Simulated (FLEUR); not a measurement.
Input of a FLEUR MaX-R8.1 (later development tree) run:

inp.xml

```xml
<?xml version="1.0" encoding="UTF-8" standalone="no"?>
<fleurInput fleurInputVersion="0.39">
   <comment>
      TaF3                                                                                                
   </comment>
   <calculationSetup>
      <cutoffs Kmax="5.5" Gmax="17.0" GmaxXC="17.0" numbands="0"/>
      <scfLoop itmax="60" minDistance="0.00001" maxIterBroyd="15" imix="Anderson" alpha="0.05" precondParam="0.0" spinf="2.0" sdNocoIR="T"/>
      <coreElectrons ctail="T" frcor="F" kcrel="0" coretail_lmax="0"/>
      <xcFunctional name="vwn" relativisticCorrections="F"/>
      <magnetism jspins="1"/>
      <soc l_soc="F" theta="0.0" phi="0.0" spav="F"/>
      <expertModes spex="0" secvar="F"/>
      <geometryOptimization l_f="F" forcealpha="1.0" forcemix="BFGS" epsdisp="0.00001" epsforce="0.00001"/>
      <ldaU l_linMix="F" mixParam="0.05" spinf="1.0"/>
   </calculationSetup>
   <cell>
      <bzIntegration valenceElectrons="48.0" mode="hist" fermiSmearingEnergy="0.00183747">
         <kPointListSelection listName="default-1"/>
         <!-- k-points included here -->
         <xi:include xmlns:xi="http://www.w3.org/2001/XInclude" href="kpts.xml"> </xi:include>
      </bzIntegration>
      <!-- symmetry operations included here -->
      <xi:include xmlns:xi="http://www.w3.org/2001/XInclude" href="sym.xml"> </xi:include>
      <bulkLattice scale="1.0">
         <bravaisMatrix>
            <row-1>    7.3721995572895196     0.0000000000000000     0.0000000000000000</row-1>
            <row-2>    0.0000000000000000     7.3721995572895196     0.0000000000000000</row-2>
            <row-3>    0.0000000000000000     0.0000000000000000     7.3721995572895196</row-3>
         </bravaisMatrix>
      </bulkLattice>
   </cell>
   <atomSpecies>
      <species name="Tantalum (Ta)" element="Ta" atomicNumber="73">
         <mtSphere radius="2.11" gridPoints="697" logIncrement="0.019"/>
         <atomicCutoffs lmax="8" lnonsphr="8"/>
         <electronConfig flipSpins="F">
            <coreConfig>(1s1/2) (2s1/2) (2p1/2) (2p3/2) (3s1/2) (3p1/2) (3p3/2) (4s1/2) (3d3/2) (3d5/2) (4p1/2) (4p3/2) (4d3/2) (4d5/2)</coreConfig>
            <valenceConfig>(5s1/2) (5p1/2) (5p3/2) (6s1/2) (4f5/2) (4f7/2) (5d3/2) (5d5/2)</valenceConfig>
            <stateOccupation state="(5d3/2)" spinUp="0.600000" spinDown="0.600000"/>
            <stateOccupation state="(5d5/2)" spinUp="0.900000" spinDown="0.900000"/>
         </electronConfig>
         <energyParameters s="6" p="6" d="5" f="4"/>
         <lo type="SCLO" l="0" n="5" eDeriv="0"/>
         <lo type="SCLO" l="1" n="5" eDeriv="0"/>
         <lo type="SCLO" l="2" n="5" eDeriv="2"/>
         <lo type="SCLO" l="3" n="4" eDeriv="2"/>
      </species>
      <species name="Fluorine (F)" element="F" atomicNumber="9">
         <mtSphere radius="1.31" gridPoints="433" logIncrement="0.024"/>
         <atomicCutoffs lmax="8" lnonsphr="8"/>
         <electronConfig flipSpins="F">
            <coreConfig>(1s1/2)</coreConfig>
            <valenceConfig>(2s1/2) (2p1/2) (2p3/2)</valenceConfig>
            <stateOccupation state="(2p1/2)" spinUp="0.833333" spinDown="0.833333"/>
            <stateOccupation state="(2p3/2)" spinUp="1.666667" spinDown="1.666667"/>
         </electronConfig>
         <energyParameters s="2" p="2" d="3" f="4"/>
         <lo type="SCLO" l="0" n="2" eDeriv="2"/>
         <lo type="SCLO" l="1" n="2" eDeriv="2"/>
         <lo type="SCLO" l="2" n="3" eDeriv="2"/>
      </species>
   </atomSpecies>
   <atomGroups>
      <atomGroup species="Tantalum (Ta)">
         <relPos label="                   1">.0000000000 .0000000000 .0000000000</relPos>
         <force calculate="T" relaxXYZ="TTT"/>
      </atomGroup>
      <atomGroup species="Fluorine (F)">
         <relPos label="                   2">.0000000000 .0000000000 1.000/2.000</relPos>
         <relPos label="                   3">.0000000000 1.000/2.000 .0000000000</relPos>
         <relPos label="                   4">1.000/2.000 .0000000000 .0000000000</relPos>
         <force calculate="T" relaxXYZ="TTT"/>
      </atomGroup>
   </atomGroups>
   <output dos="F" band="F" slice="F">
      <checks vchk="F" cdinf="F"/>
      <bandDOS minEnergy="-.5*Htr" maxEnergy="0.5*Htr" sigma="0.015" storeEVData="T"/>
      <vacuumDOS vacdos="F" integ="F" star="F" nstars="0" locx1="0.0" locy1="0.0" locx2="0.0" locy2="0.0" nstm="0" tworkf="0.0"/>
      <unfoldingBand unfoldBand="F" supercellX="1" supercellY="1" supercellZ="1"/>
      <plotting iplot="0" polar="F">
         <plot TwoD="T" vec1="  1.0  0.0  0.0" vec2="  0.0  1.0  0.0" vec3="  0.0  0.0  1.0" zero="  0.0  0.0  0.0" file="plot"/>
      </plotting>
      <chargeDensitySlicing numkpt="0" minEigenval="0.0" maxEigenval="0.0" nnne="0" pallst="F"/>
      <specialOutput eonly="F"/>
      <moessbauerParams electricFieldGradient="T" isomerShift="T" coreHyperfine="T" valenceHyperfine="T"/>
      <magneticCircularDichroism mcd="F" energyLo="-10.0" energyUp="0.0"/>
   </output>
  <!-- We include the file relax.xml here to enable relaxations (see documentation) -->
  <xi:include xmlns:xi="http://www.w3.org/2001/XInclude" href="relax.xml"> <xi:fallback/> </xi:include>
</fleurInput>
```

crystal.txt

```
TaF3
&input cartesian=F /
3.9012000000  0.0000000000  0.0000000000
0.0000000000  3.9012000000  0.0000000000
0.0000000000  0.0000000000  3.9012000000
1.8897261246
1.0 1.0 1.0

4
73 0.0000000000  0.0000000000  0.0000000000
9 0.0000000000  0.0000000000  0.5000000000
9 0.0000000000  0.5000000000  0.0000000000
9 0.5000000000  0.0000000000  0.0000000000

&kpt div1=7 div2=7 div3=7 gamma=T /
```

File inp.xml (bands):

```
<?xml version="1.0" encoding="UTF-8" standalone="no"?>
<fleurInput fleurInputVersion="0.39">
   <comment>
      TaF3                                                                                                
   </comment>
   <calculationSetup>
      <cutoffs Kmax="5.5" Gmax="17.0" GmaxXC="17.0" numbands="0"/>
      <scfLoop itmax="60" minDistance="0.00001" maxIterBroyd="15" imix="Anderson" alpha="0.05" precondParam="0.0" spinf="2.0" sdNocoIR="T"/>
      <coreElectrons ctail="T" frcor="F" kcrel="0" coretail_lmax="0"/>
      <xcFunctional name="vwn" relativisticCorrections="F"/>
      <magnetism jspins="1"/>
      <soc l_soc="F" theta="0.0" phi="0.0" spav="F"/>
      <expertModes spex="0" secvar="F"/>
      <geometryOptimization l_f="F" forcealpha="1.0" forcemix="BFGS" epsdisp="0.00001" epsforce="0.00001"/>
      <ldaU l_linMix="F" mixParam="0.05" spinf="1.0"/>
   </calculationSetup>
   <cell>
      <bzIntegration valenceElectrons="48.0" mode="hist" fermiSmearingEnergy="0.00183747">
         <kPointListSelection listName="path-1"/>
         <!-- k-points included here -->
         <xi:include xmlns:xi="http://www.w3.org/2001/XInclude" href="kpts.xml"> </xi:include>
      </bzIntegration>
      <!-- symmetry operations included here -->
      <xi:include xmlns:xi="http://www.w3.org/2001/XInclude" href="sym.xml"> </xi:include>
      <bulkLattice scale="1.0">
         <bravaisMatrix>
            <row-1>    7.3721995572895196     0.0000000000000000     0.0000000000000000</row-1>
            <row-2>    0.0000000000000000     7.3721995572895196     0.0000000000000000</row-2>
            <row-3>    0.0000000000000000     0.0000000000000000     7.3721995572895196</row-3>
         </bravaisMatrix>
      </bulkLattice>
   </cell>
   <atomSpecies>
      <species name="Tantalum (Ta)" element="Ta" atomicNumber="73">
         <mtSphere radius="2.11" gridPoints="697" logIncrement="0.019"/>
         <atomicCutoffs lmax="8" lnonsphr="8"/>
         <electronConfig flipSpins="F">
            <coreConfig>(1s1/2) (2s1/2) (2p1/2) (2p3/2) (3s1/2) (3p1/2) (3p3/2) (4s1/2) (3d3/2) (3d5/2) (4p1/2) (4p3/2) (4d3/2) (4d5/2)</coreConfig>
            <valenceConfig>(5s1/2) (5p1/2) (5p3/2) (6s1/2) (4f5/2) (4f7/2) (5d3/2) (5d5/2)</valenceConfig>
            <stateOccupation state="(5d3/2)" spinUp="0.600000" spinDown="0.600000"/>
            <stateOccupation state="(5d5/2)" spinUp="0.900000" spinDown="0.900000"/>
         </electronConfig>
         <energyParameters s="6" p="6" d="5" f="4"/>
         <lo type="SCLO" l="0" n="5" eDeriv="0"/>
         <lo type="SCLO" l="1" n="5" eDeriv="0"/>
         <lo type="SCLO" l="2" n="5" eDeriv="2"/>
         <lo type="SCLO" l="3" n="4" eDeriv="2"/>
      </species>
      <species name="Fluorine (F)" element="F" atomicNumber="9">
         <mtSphere radius="1.31" gridPoints="433" logIncrement="0.024"/>
         <atomicCutoffs lmax="8" lnonsphr="8"/>
         <electronConfig flipSpins="F">
            <coreConfig>(1s1/2)</coreConfig>
            <valenceConfig>(2s1/2) (2p1/2) (2p3/2)</valenceConfig>
            <stateOccupation state="(2p1/2)" spinUp="0.833333" spinDown="0.833333"/>
            <stateOccupation state="(2p3/2)" spinUp="1.666667" spinDown="1.666667"/>
         </electronConfig>
         <energyParameters s="2" p="2" d="3" f="4"/>
         <lo type="SCLO" l="0" n="2" eDeriv="2"/>
         <lo type="SCLO" l="1" n="2" eDeriv="2"/>
         <lo type="SCLO" l="2" n="3" eDeriv="2"/>
      </species>
   </atomSpecies>
   <atomGroups>
      <atomGroup species="Tantalum (Ta)">
         <relPos label="                   1">.0000000000 .0000000000 .0000000000</relPos>
         <force calculate="T" relaxXYZ="TTT"/>
      </atomGroup>
      <atomGroup species="Fluorine (F)">
         <relPos label="                   2">.0000000000 .0000000000 1.000/2.000</relPos>
         <relPos label="                   3">.0000000000 1.000/2.000 .0000000000</relPos>
         <relPos label="                   4">1.000/2.000 .0000000000 .0000000000</relPos>
         <force calculate="T" relaxXYZ="TTT"/>
      </atomGroup>
   </atomGroups>
   <output dos="F" band="T" slice="F">
      <checks vchk="F" cdinf="F"/>
      <bandDOS minEnergy="-.5*Htr" maxEnergy="0.5*Htr" sigma="0.015" storeEVData="T"/>
      <vacuumDOS vacdos="F" integ="F" star="F" nstars="0" locx1="0.0" locy1="0.0" locx2="0.0" locy2="0.0" nstm="0" tworkf="0.0"/>
      <unfoldingBand unfoldBand="F" supercellX="1" supercellY="1" supercellZ="1"/>
      <plotting iplot="0" polar="F">
         <plot TwoD="T" vec1="  1.0  0.0  0.0" vec2="  0.0  1.0  0.0" vec3="  0.0  0.0  1.0" zero="  0.0  0.0  0.0" file="plot"/>
      </plotting>
      <chargeDensitySlicing numkpt="0" minEigenval="0.0" maxEigenval="0.0" nnne="0" pallst="F"/>
      <specialOutput eonly="F"/>
      <moessbauerParams electricFieldGradient="T" isomerShift="T" coreHyperfine="T" valenceHyperfine="T"/>
      <magneticCircularDichroism mcd="F" energyLo="-10.0" energyUp="0.0"/>
   </output>
  <!-- We include the file relax.xml here to enable relaxations (see documentation) -->
  <xi:include xmlns:xi="http://www.w3.org/2001/XInclude" href="relax.xml"> <xi:fallback/> </xi:include>
</fleurInput>
```

Potentials or basis: all-electron, FLAPW.

Run with:

```bash
$ inpgen -f crystal.txt -profile fastHighL
$ # inp.xml edited to the form shown
$ fleur_MPI
$ fleur_MPI   # second run, on inp.xml (bands)
```

Q: Predict the band gap along the path.

A: None (metal or under the smearing width).

Levels at the corners of the path, in eV from the Fermi level:
| point | band 20 | band 21 | band 22 | band 23 | band 24 | band 25 | band 26 | band 27 | band 28 | band 29 |
| --- | --- | --- | --- | --- | --- | --- | --- | --- | --- | --- |
| Γ | -9.10 | -9.05 | -9.05 | -9.05 | -1.25 | -1.25 | -1.25 | -0.64 | 2.60 | 2.60 |
| X | -9.81 | -9.25 | -9.06 | -9.06 | -1.17 | 0.39 | 0.39 | 2.17 | 2.20 | 2.73 |
| M | -9.59 | -9.50 | -9.50 | -8.45 | 0.50 | 0.50 | 1.51 | 3.30 | 4.68 | 4.93 |
| Γ | -9.10 | -9.05 | -9.05 | -9.05 | -1.25 | -1.25 | -1.25 | -0.64 | 2.60 | 2.60 |
| R | -11.27 | -8.44 | -8.44 | -8.44 | 1.82 | 1.82 | 1.82 | 3.43 | 7.48 | 7.48 |
| X | -9.81 | -9.25 | -9.06 | -9.06 | -1.17 | 0.39 | 0.39 | 2.17 | 2.20 | 2.73 |
| M | -9.59 | -9.50 | -9.50 | -8.45 | 0.50 | 0.50 | 1.51 | 3.30 | 4.68 | 4.93 |
| R | -11.27 | -8.44 | -8.44 | -8.44 | 1.82 | 1.82 | 1.82 | 3.43 | 7.48 | 7.48 |

Caveat: spin-orbit coupling is left out, which moves the levels of the heavy elements.

Time and hardware: the LDA band structure behind this (4 atoms in its input) took 5 min (wall time) on one thread of Arm Neoverse V1. The command was `inpgen -f crystal.txt -profile fastHighL; fleur_MPI; fleur_MPI (bands)`. The host was shared, so the time is rough.
